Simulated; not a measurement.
# ZrNb: trial inputs

The task: vary one input for ZrNb at random, run each variation, and where one fails, undo its changes one group at a time.

Method: DFT PBE, scalar-relativistic, plane waves, PAW for the reference; the trials change it, as their inputs show.

3 further runs of the same task are left out: 1 that didn't finish, 2 set aside as unsound or not needed.

## Step 1: The starting structure

It takes space group Cmmm (No. 65, orthorhombic). Conventional cell: a = 3.440 Å, b = 4.879 Å, c = 4.869 Å, α = 90.00°, β = 90.00°, γ = 90.00°. Zr (site symmetry mmm) is surrounded by 4 Nb at 2.98 Å and 4 Zr at 2.99 Å. Around Nb (site symmetry mmm) lie 4 Zr at 2.98 Å and 4 Nb at 2.99 Å.

Coordinates:

```xyz
2
Lattice="1.7202 -2.4396 0.0000 1.7202 2.4396 0.0000 0.0000 0.0000 4.8695" Properties=species:S:1:pos:R:3 pbc="T T T"
Zr    1.7202    0.0000    2.4347
Nb    0.0000    0.0000    0.0000
```

The structure comes from the Materials Project (structure only); it is used as listed.

## Step 2: The reference input

Input file input.yaml:

```yaml
crystal:
  lattice:
    - [1.720188, -2.439556, 0.0]
    - [1.720188, 2.439556, 0.0]
    - [0.0, 0.0, 4.869488]
  atoms:
    - { symbol: Zr, position: [0.5, 0.5, 0.5] }
    - { symbol: Nb, position: [0.0, 0.0, 0.0] }
basis:
  ecutwfc: 420
kpoints:
  mp_grid: { grid: [6, 6, 4] }
hamiltonian:
  xc: pbe
scf:
  occupations: { method: gaussian, width: 0.1 }
output:
  forces: true
  stress: true
  eigenvalues: true
```


These settings were drawn at random to show what each does; none of the numbers is a converged property of the crystal. Energies are extrapolated to zero smearing. Many trials also carry a cap on SCF cycles, which stays when other changes are undone.

## Step 3: Trial 1

Edit input.yaml of step 2 so:

```diff
@@ -8,2 +8,3 @@
     - { symbol: Nb, position: [0.0, 0.0, 0.0] }
+total_charge: -2
 basis:
@@ -17,4 +18,4 @@
 output:
-  forces: true
-  stress: true
+  forces: false
+  stress: false
   eigenvalues: true
```

Command:

```bash
$ dft run input.yaml --threads 1 --pin off --max-ram 1331MiB --backend cpu --events-out ev --progress --plain --runs-dir out
```

Output (excerpt; [...] marks lines left out):

```text
[...]
SCF converged after 8 iterations
Free energy (F): -8704.335282 eV
[...]
E sigma→0 (E₀):  -8704.330287 eV
Entropy (-TS):   -0.009989 eV (-4.995 meV/atom)
Fermi energy:    15.937246 eV
[...]
--- Band table (eV; the first three rows and the last of 39) ---
  k-point 0: bands = ["-38.5318", "-32.2464", "-14.7594", "-14.3442", "-14.1689", "-10.3447", "-9.9069", "-9.6782", "9.3811", "11.9651", "14.1807", "16.1318", "16.1748", "16.3232", "17.0225", "18.4003", "18.5004", "19.5102"]
[...]
```

Run time: 3.9 s. Hardware: 1 thread of an x86-64 CPU, shared host; peak memory 0.33 GiB.

The run converges in 8 SCF iterations on 39 irreducible k-points: no gap on the mesh.

## Step 4: Trial 2

Input file input.yaml:

```yaml
crystal:
  lattice:
    - [1.720188, -2.439556, 0.0]
    - [1.720188, 2.439556, 0.0]
    - [0.0, 0.0, 4.869488]
  atoms:
    - { symbol: Zr, position: [0.5, 0.5, 0.5], spin: -1.0 }
    - { symbol: Nb, position: [0.0, 0.0, 0.0], spin: 1.0 }
basis:
  ecutwfc: 420
kpoints:
  mp_grid: { grid: [2, 2, 1] }
hamiltonian:
  xc: pbesol
scf:
  occupations: { method: gaussian, width: 0.1 }
  lower_state_search: "off"
  eigensolver: { kind: rmm-diis }
  max_iter: 60
output:
  forces: true
  stress: true
  eigenvalues: true
  populations: true
magnetization:
  spin_polarized: true
```

Command:

```bash
$ dft run input.yaml --threads 1 --pin off --max-ram 1331MiB --backend cpu --events-out ev --progress --plain --runs-dir out
```

Output:

```text
Error: YAML parse error: error: line 18 column 24: unknown variant `rmm-diis`, expected one of auto, dense, davidson, support_functions
  --> <input>:18:24
   |
16 |   occupations: { method: gaussian, width: 0.1 }
17 |   lower_state_search: "off"
18 |   eigensolver: { kind: rmm-diis }
   |                        ^ unknown variant `rmm-diis`, expected one of auto, dense, davidson, support_functions
19 |   max_iter: 60
20 | output:
   |
```

Wall time 0.04 s (1 thread, shared host); peak memory 0.05 GiB.

The program refuses the input.

## Step 5: Trial 2, with the solver set back

Edit input.yaml of step 4 so:

```diff
@@ -17,3 +17,2 @@
   lower_state_search: "off"
-  eigensolver: { kind: rmm-diis }
   max_iter: 60
```

Command:

```bash
$ dft run input.yaml --threads 1 --pin off --max-ram 1331MiB --backend cpu --events-out ev --progress --plain --runs-dir out
```

Output (excerpt; [...] marks lines left out):

```text
Warning: RAYON_NUM_THREADS=1 ignored (pool sized by the plan → 1); use --threads N
[...]
Pseudopotentials: kind: paw
Pseudopotential: Zr, paw, valence charge 12, recommended cutoff 420 eV (normal), Zr.paw
Pseudopotential: Nb, paw, valence charge 13, recommended cutoff 420 eV (normal), Nb.paw
Functional definition: PBEsol
[...]
Crystal: 2 atoms, lattice volume = 40.870 Å³
Basis set: ecut = 420 eV, 773 PW (Γ), exchange–correlation on 40×40×72 points (8 copies of the dense FFT grid, shifted against one another)
Bands: 18, of which v1, the nominal top of the filled ones, is band 13 counted from 1 (12 counted from 0)
Symmetry: 8 space group operations
Space group: Cmmm (ITA 65), of the structure as read, at distance tolerance 3.4e-5 Å
Magnetic group: BNS 65.481 (UNI 579), of the structure as read, at distance tolerance 3.4e-5 Å
k-points: 3 of 4
[...]
Starting moments: Σ|m| = 2 μB on 2 of 2 sites
[...]
Free energy (F): -8626.007993 eV
[...]
E sigma→0 (E₀):  -8626.007837 eV
Entropy (-TS):   -0.000312 eV (-0.156 meV/atom)
Fermi energy:    15.537957 eV
[...]
--- Forces (eV/Å), atoms counted from 1 ---
  atom   1  Zr    -0.00000000     0.00000000     0.00000000
  atom   2  Nb     0.00000000     0.00000000     0.00000000
[...]
--- Stress (GPa, compression-positive) ---
        1.842975       0.000000       0.000000
        0.000000     -49.693830       0.000000
        0.000000       0.000000      -4.126740
  P = ⅓ Tr σ = -17.3259 GPa (-173.259 kbar)
--- Band table (eV; the first three rows and the last of 6) ---
  k-point 0 ↑: bands = ["-39.0407", "-32.3083", "-15.1021", "-14.8880", "-14.7405", "-10.3367", "-9.9047", "-9.7560", "9.9581", "12.4073", "14.2180", "16.2380", "16.3304", "16.5506", "17.6037", "18.2578", "18.3774", "19.7921"]
[...]
--- Löwdin populations: 2 sites ---
  site symbol       q [e]    m [muB]
     0     Zr     11.8801    -0.4912
     1     Nb     13.0168     0.0225
  spilling = 0.004126 (of n_electrons = 25.000000)
```

Run time: 3.1 s. Hardware: 1 thread of an x86-64 CPU, shared host; peak memory 0.31 GiB.

The run converges in 15 SCF iterations on 3 irreducible k-points: pressure -17.33 GPa, no gap on the mesh, cell moment -0.50 μB. 

## Step 6: Trial 3

Input file input.yaml:

```yaml
crystal:
  lattice:
    - [1.720188, -2.439556, 0.0]
    - [1.720188, 2.439556, 0.0]
    - [0.0, 0.0, 4.869488]
  atoms:
    - { symbol: Zr, position: [0.5, 0.5] }
    - { symbol: Nb, position: [0.0, 0.0, 0.0] }
basis:
  ecutwfc: 420
kpoints:
  mp_grid: { grid: [4, 4, 2] }
hamiltonian:
  xc: pw92
  dispersion: d4
scf:
  occupations: { method: gaussian, width: 0.1 }
  mixing: { ndim: 20 }
  initial_density: { chi_scale: 0, normalization: atom }
  eigensolver: { mixed_precision: false }
  max_iter: 62
output:
  forces: true
  stress: true
  eigenvalues: true
relax:
  adjacent_minimum: "off"
  f_tol: 0.02
elastic: {}
```

Command:

```bash
$ dft run input.yaml --threads 1 --pin off --max-ram 1331MiB --backend cpu --events-out ev --progress --plain --runs-dir out
```

Output:

```text
Error: YAML parse error: error: line 7 column 21: invalid length 2, expected an array of length 3
 --> <input>:7:21
  |
5 |     - [0.0, 0.0, 4.869488]
6 |   atoms:
7 |     - { symbol: Zr, position: [0.5, 0.5] }
  |                     ^ invalid length 2, expected an array of length 3
8 |     - { symbol: Nb, position: [0.0, 0.0, 0.0] }
9 | basis:
  |
```

Wall time 0.04 s (1 thread, shared host); peak memory 0.05 GiB.

The program refuses the input.

## Step 7: Trial 3, with the structure set back

Edit input.yaml of step 6 so:

```diff
@@ -6,3 +6,3 @@
   atoms:
-    - { symbol: Zr, position: [0.5, 0.5] }
+    - { symbol: Zr, position: [0.5, 0.5, 0.5] }
     - { symbol: Nb, position: [0.0, 0.0, 0.0] }
```

Command:

```bash
$ dft run input.yaml --threads 1 --pin off --max-ram 1331MiB --backend cpu --events-out ev --progress --plain --runs-dir out
```

Output:

```text
Error: YAML parse error: relax, elastic: an input makes one kind of run: give each of these sections an input of its own (the manual's quickstart, § A run on a saved structure, says how one follows another)
```

Run time: 0.03 s. Hardware: 1 thread, shared host; peak memory 0.05 GiB.

The program refuses the input.

## Step 8: Trial 3, with the task set back

Edit input.yaml of step 7 so:

```diff
@@ -25,5 +25 @@
   eigenvalues: true
-relax:
-  adjacent_minimum: "off"
-  f_tol: 0.02
-elastic: {}
```

Command:

```bash
$ dft run input.yaml --threads 1 --pin off --max-ram 1331MiB --backend cpu --events-out ev --progress --plain --runs-dir out
```

Output (excerpt; [...] marks lines left out):

```text
Warning: the engine holds no damping parameters fitted to this dispersion correction and functional, so the run takes those fitted to pbe (hamiltonian.dispersion, under Limitations)
Warning: RAYON_NUM_THREADS=1 ignored (pool sized by the plan → 1); use --threads N
[...]
Pseudopotentials: kind: paw
Pseudopotential: Zr, paw, valence charge 12, recommended cutoff 420 eV (normal), Zr.paw
Pseudopotential: Nb, paw, valence charge 13, recommended cutoff 420 eV (normal), Nb.paw
Functional definition: SPW92
[...]
Crystal: 2 atoms, lattice volume = 40.870 Å³
Basis set: ecut = 420 eV, 773 PW (Γ)
Bands: 17, of which v1, the nominal top of the filled ones, is band 13 counted from 1 (12 counted from 0)
Symmetry: 8 space group operations
Space group: Cmmm (ITA 65), of the structure as read, at distance tolerance 3.4e-5 Å
k-points: 14 of 32
[...]
SCF iter   1: F=—  HF=-8521.972563 eV  |F-HF|=—  |Δ(HF+E_count)|=         —  Δρ=1.01e-1  dr2=1.31e1  ethr=3.10e-3  ⟨swp⟩=5.0  Hψ=983  notcnv=0
[...]
SCF iter   8: F=-8520.287711 eV  HF=-8520.287711 eV  |F-HF|=6.27e-9  |Δ(HF+E_count)|=   2.48e-7  Δρ=8.16e-6  dr2=1.70e-8  ethr=4.00e-10  ⟨swp⟩=4.6  Hψ=964  notcnv=0
[...]
SCF converged after 8 iterations
Free energy (F): -8520.287711 eV
[...]
E sigma→0 (E₀):  -8520.274122 eV
Entropy (-TS):   -0.027177 eV (-13.589 meV/atom)
Fermi energy:    15.243447 eV
[...]
--- Forces (eV/Å), atoms counted from 1 ---
  atom   1  Zr     0.00000000     0.00000000     0.00000000
  atom   2  Nb     0.00000000     0.00000000     0.00000000
[...]
--- Stress (GPa, compression-positive) ---
       -9.067413       0.000000       0.000000
        0.000000     -10.190908       0.000000
        0.000000       0.000000     -11.945632
  P = ⅓ Tr σ = -10.4013 GPa (-104.013 kbar)
--- Band table (eV; the first three rows and the last of 14) ---
  k-point 0: bands = ["-38.8569", "-32.8225", "-15.1019", "-14.6624", "-14.5153", "-10.8348", "-10.4601", "-10.3257", "9.7577", "12.1444", "14.1772", "16.0373", "16.0384", "16.1167", "17.4005", "18.3083", "18.3747"]
[...]
```

Run time: 2.3 s. Hardware: 1 thread of an x86-64 CPU, shared host; peak memory 0.3 GiB.

The run converges in 8 SCF iterations on 14 irreducible k-points: pressure -10.40 GPa, no gap on the mesh. It warns that the dispersion damping parameters are borrowed.

(Part 1 of 2 ends here.)
